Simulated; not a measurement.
# ZrTi: the effect of target pressure

Crystal: ZrTi.

```
Zr Ti
1.0
     3.10899    0.00000    0.00000
    -1.55450    2.69247    0.00000
     0.00000    0.00000    4.92047
Zr Ti
1 1
Direct
  0.00000 0.00000 0.00000
  0.33333 0.66667 0.50000
```

The cell comes from a database or a generator and needn't be the stable form of this composition.

Alike in all runs:

```yaml
Program: an electronic-structure code
Task: relaxation of cell and atoms
Functional: PBEsol
Potentials_or_basis: built-in PAW
Cutoff: "420 eV (not typed: the program's choice for these potentials)"
k_mesh: 10 × 10 × 6
Occupations: fermi-dirac, width 0.05 eV
Spin: no spin polarisation
```

Each run relaxes the cell or the atoms first.

One run gave: relaxed volume 18.81 Å³/atom. Which target pressure did it use?
A. 20 GPa
B. 10 GPa
C. 5 GPa
D. 0 GPa
E. 30 GPa

C.

```tsv
target pressure	relaxed volume (Å³/atom)
0 GPa	19.67
2 GPa	19.31
5 GPa	18.81
10 GPa	18.10
20 GPa	16.93
30 GPa	16.00
```

Caveats: the plane-wave basis is chosen anew once the cell has moved, so the energies of steps on either side of that aren't comparable; the PAW data sets come from PBE, with cores solved anew for the run's functional, which leaves a small shift of forces and pressure; the volume moved by over 15 % (some runs).

Run times: 6 timed runs behind this (PBEsol cell relaxation; inputs of 2 atoms) took 12 to 16 s of wall time each (median 14 s), on 2 threads of Arm Neoverse V1. Launch command: `dft run input.yaml --threads 2 --pin off --max-ram 5632MiB --backend cpu --events-out ev --progress --plain --runs-dir out`. The hosts were shared, so the times are rough. The program was a development build.
